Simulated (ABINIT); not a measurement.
Input of an ABINIT 10.8.3 (patched build) run:

Contents of run.abi:

```
# Pseudopotentials
pp_dirpath "./"
pseudos "Si.GGA_PBE-JTH.xml, C.GGA_PBE-JTH.xml"

# Structure
acell 3.0815713524 3.0815713524 3.0815713524 Angstrom
rprim
     0.0000000000     0.7071067812     0.7071067812
     0.7071067812     0.0000000000     0.7071067812
     0.7071067812     0.7071067812     0.0000000000
ntypat 2
znucl 14 6
natom 2
typat 1 2
xred
     0.0000000000     0.0000000000     0.0000000000
     0.7500000000     0.7500000000     0.7500000000

# Plane-wave basis
ecut 625.861884 eV
pawecutdg 45.0
pawxcdev 0

# k points
kptopt 1
ngkpt 10 10 10
nshiftk 1
shiftk 0.0 0.0 0.0

# Exchange and correlation
ixc -116133

# Bands and occupations
nband 8
occopt 3
tsmear 0.05 eV

# SCF cycle
nstep 100
tolvrs 1.0e-9

# Output
iomode 3
prtwf 0
prtden 0
prteig 0
prtebands 0
enunit 2
```

Potentials or basis: JTH PAW PBE v2.0.

Launch:

```sh
$ abinit run.abi > log 2>&1
```

**Question.** Predict the band gap on the k mesh.

**Answer.** 1.24 eV, indirect (least direct gap 4.47 eV).

**Question.** Estimate the pressure.

**Answer.** -0.6 GPa.

Caveat: the PAW data sets were made with another functional, which shifts forces and pressure a little.

**Experimental background.**

From “Insight into the structural, elastic and electronic properties of a new orthorhombic 6O-SiC polytype”, 2020, pmc:7200658, for a bulk crystal of SiC: band gap 2.4 eV (indirect).

Measured gap of SiC: 2.4 eV (indirect; quoted in “Insight into the structural, elastic and electronic properties of a new orthorhombic 6O-SiC polytype”, 2020, pmc:7200658). This calculation gives 1.24 eV (-1.16 eV). The value is that of PBEsol on a finite k mesh, which can miss the band edges, without temperature or zero-point motion. Semilocal functionals fall short of measured gaps as a rule.

Run time: the PBEsol single point behind this (2 atoms in its input) took 12 s of wall time on one thread of Arm Neoverse V2. The host was shared with other jobs, which can slow a run.
